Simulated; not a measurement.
# InCo3N: the effect of fixed moment

InCo3N:

```
In Co N
1.0
     3.82710    0.00000    0.00000
     0.00000    3.82710    0.00000
     0.00000    0.00000    3.82710
In Co N
1 3 1
Direct
  0.00000 0.00000 0.00000
  0.00000 0.50000 0.50000
  0.50000 0.00000 0.50000
  0.50000 0.50000 0.00000
  0.50000 0.50000 0.50000
```

The cell comes from a database or a generator and needn't be the stable form of this composition.

Alike in all runs:

- Program: an electronic-structure code
- Task: single point
- Functional: PBE
- Potentials or basis: built-in PAW
- Cutoff: 420 eV (not typed: the program's choice for these potentials)
- k mesh: 6 × 6 × 6
- Occupations: fermi-dirac, width 0.05 eV

```csv
fixed moment,spin,starting moments,energy over the lowest run (meV/atom),pressure (GPa)
0,"collinear spin, program default start",-,38.3,0.6
1.5,"collinear spin, ferromagnetic start","[0.0, 0.5, 0.5, 0.5, 0.0] μB",18.4,1.3
3,"collinear spin, ferromagnetic start","[0.0, 1.0, 1.0, 1.0, 0.0] μB",0.0,4.0
4.5,"collinear spin, ferromagnetic start","[0.0, 1.5, 1.5, 1.5, 0.0] μB",122.7,11.0
6,"collinear spin, ferromagnetic start","[0.0, 2.0, 2.0, 2.0, 0.0] μB",?,?
7.5,"collinear spin, ferromagnetic start","[0.0, 2.5, 2.5, 2.5, 0.0] μB",722.9,30.9
9,"collinear spin, ferromagnetic start","[0.0, 3.0, 3.0, 3.0, 0.0] μB",1189.6,40.8
12,"collinear spin, ferromagnetic start","[0.0, 4.0, 4.0, 4.0, 0.0] μB",2748.9,67.0
```

Problem. What does the run with fixed moment 6 give?

Solution. Energy over the lowest run 373.4 meV/atom; pressure 21.1 GPa.

Worked out: A parabola through the other rows of the energy over the lowest run, of slope 217 meV/atom per unit of fixed moment there, gives 352.7 meV/atom, against the run's 373.4. A parabola through the other rows of the pressure, of slope 5.72 GPa per unit of fixed moment there, gives 19.5 GPa, against the run's 21.1.

Caveats: the total moment is fixed, so each spin has its own Fermi level; the thresholds are loose for stress; the pressure on the cell as given is tens of GPa (some runs).

Time and hardware: 8 timed runs behind this (PBE single point; inputs of 5 atoms) needed 2.9 to 5.7 s of wall time each (median 5.2 s), on 2 threads of Intel Xeon Platinum 8259CL (Skylake/Cascade Lake). Launch command: `dft run input.yaml --threads 2 --pin off --max-ram 5632MiB --backend cpu --events-out ev --progress --plain --runs-dir out`. The hosts were shared with other jobs. The program was a development build.
